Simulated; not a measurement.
## Candidate structures of HgSe

Computed with DFT, PBE, all-electron LAPW, scalar-relativistic.

Each cell is taken as listed (from a database or a relaxation; residual pressures are under 0.6 GPa and forces under 0.08 eV/Å), on meshes of about 0.2 Å⁻¹ spacing; energies are extrapolated to zero smearing, with no zero-point or thermal terms. Other structures, the observed one among them, may be missing from this set and lie lower. No run is spin-polarised.

Spin–orbit coupling is left out, though it moves levels of the heavy atoms by tenths of an eV or more.

**Question.** Order the structures by energy per atom, lowest first, and give the differences.
A.
```
Hg Se
1.0
     0.00000    2.90461    2.90461
     2.90461    0.00000    2.90461
     2.90461    2.90461    0.00000
Hg Se
1 1
Direct
  0.00000 0.00000 0.00000
  0.50000 0.50000 0.50000
```
(MP-relaxed cell mp-957; 10×10×10 mesh on the primitive cell, smearing 0.03 eV, P = -0.6 GPa)
B.
Space group F-43m (No. 216). a = 6.262 Å, b = 6.262 Å, c = 6.262 Å, α = 90.00°, β = 90.00°, γ = 90.00°
```
atom  site  symmetry       x       y       z
  Hg    4a      -43m  0.0000  0.0000  0.0000
  Se    4d      -43m  0.2500  0.2500  0.7500
```
(zincblende type, relaxed by us; 11×11×11 mesh on the primitive cell, smearing 0.03 eV, P = 0.0 GPa)

**Answer.** B (0 meV/atom), A (159 meV/atom).

Of two timed runs behind this (inputs of 2 atoms), the shorter took 27 s of wall time and the longer 48 s, on one thread (processor not recorded). Launch command: `dft run input.yaml --threads 1 --pin off --max-ram 2048MiB --backend cpu --events-out ev --progress --plain --runs-dir out`. The program was a development build.
